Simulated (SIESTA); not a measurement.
CdCl2 under changes of volume

One of the cells (25.401 Å³/atom); the others are scaled copies at fixed shape and fractional positions:

```
Cd Cl
1.0
     1.93775    1.11876    5.85854
    -1.93775    1.11876    5.85854
     0.00000   -2.23752    5.85854
Cd Cl
1 2
Cartesian
  0.0000 0.0000 0.0000
  0.0000 0.0000 13.1817
  0.0000 0.0000 4.3939
```

| Property | Result |
| --- | --- |
| Program | SIESTA 5.4.2 |
| Functional | PBEsol |
| Potentials or basis | PseudoDojo 0.4 standard (PBEsol files) |
| Basis | DZP (energy shift 0.003 Ry; two zetas on semicore shells) |
| Grid cutoff | 800 Ry |
| Energy shift | 0.003 Ry |
| k mesh | 8 × 8 × 8 |
| Occupations | fermi-dirac, width 0.05 eV |
| Spin | no spin polarisation |

```tsv
volume (Å³/atom)	energy over the lowest point (meV/atom)	pressure (GPa)	gap on the mesh (eV)	largest force (eV/Å)
23.409	?	?	?	?
23.907	1.08	0.9	3.66	0.094
24.405	0.00	-0.2	3.58	0.053
25.401	7.86	-2.2	3.43	0.312
25.899	16.02	-3.0	3.36	0.424
26.397	26.59	-3.8	3.29	0.529
```

Q: What does the run at 23.409 Å³/atom give?

A: Energy over the lowest point 5.96 meV/atom; pressure 2.2 GPa; gap on the mesh 3.75 eV; largest force 0.252 eV/Å.

Worked out: A Birch-Murnaghan fit of order 3 (a polynomial in V^(-2/3)) to the other rows has its minimum at 24.30 Å³/atom with B0 = V·E''(V) = 56 GPa and B' = 5.0 at fixed shape and positions, which overstates the stiffness. It gives 6.08 meV/atom at 23.409 Å³/atom, against the run's 5.96, and -dE/dV = 2.3 GPa, against 2.2. 

Energies are extrapolated to zero smearing.

Caveats: the cell's inner coordinates are idealised or old, which leaves forces on the atoms; the basis of atomic orbitals isn't converged, which shifts pressures, moduli and gaps.

A mesh can miss the band edges. Spin-orbit coupling on Cd is left out.

Timing: 6 timed runs behind this (PBEsol single point; inputs of 3 atoms) needed 68 to 80 s of wall time each (median 73 s), on one thread of AMD EPYC 7R43 (Zen 3). Launch command of the longest: `siesta CdCl2.fdf > CdCl2.out 2>&1`. The hosts were shared with other jobs.
